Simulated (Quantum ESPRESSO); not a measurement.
Runs of Quantum ESPRESSO 7.5 on MnSe. It takes space group F-43m (No. 216, cubic). The conventional cell has a = 5.820 Å, b = 5.820 Å, c = 5.820 Å, α = 90.00°, β = 90.00°, γ = 90.00°. Se (site symmetry -43m) has 4 Mn at 2.52 Å as nearest neighbours. Mn (site symmetry -43m) is surrounded by 4 Se at 2.52 Å. 

```csv
task,cell,k mesh,smearing,iterations,k mesh for the Wannier functions,projections,gap on the mesh (eV),pressure (GPa),moment (μB)
Wannier functions,as given,6 × 6 × 6,fermi-dirac 0.05 eV,0,4 × 4 × 4,"Se sp, Mn spd",none,-3.4,4.75
phonons,relaxed to 5 GPa,7 × 7 × 7,cold 0.2 eV,-,-,-,none,5.0,(a)
Wannier functions,as given,6 × 6 × 6,fermi-dirac 0.05 eV,-,4 × 4 × 4,"Se sp, Mn spd",none,-3.4,4.75
Wannier functions,as given,6 × 6 × 6,fermi-dirac 0.05 eV,-,4 × 4 × 4,-,none,-3.4,4.75
phonons,relaxed,7 × 7 × 7,cold 0.2 eV,-,-,-,none,0.0,4.59
```

Alike in all rows: level LDA; potentials or basis PseudoDojo 0.4.1 SR LDA standard; spin collinear, ferromagnetic start; cutoff (eV) 1306.

Task: Estimate the missing entries.

Result: (a) 3.71.

Caveats: a cell with one magnetic atom can't hold antiferromagnetic order, which such compounds often take; semilocal functionals often make such compounds metallic where correlation or magnetic order opens a gap, which also shifts bond lengths; the mesh is thin for the phonons of a metal (some runs); the cell is more than 3 GPa from zero pressure, which shifts response properties (some runs); the Wannier minimisation didn't converge (some runs).

A k mesh can miss the band edges, and the runs leave out spin-orbit coupling on Se.

A gap of «none» marks a metal or a gap under the smearing width.

Timing: 5 timed runs behind this needed 6.8 to 7.5 min of wall time each (median 7.1 min), on 1 to 4 threads or MPI ranks of AMD EPYC 9R14 (Zen 4) or Intel Xeon 6975P-C (Granite Rapids). The hosts were shared, so the times are rough.
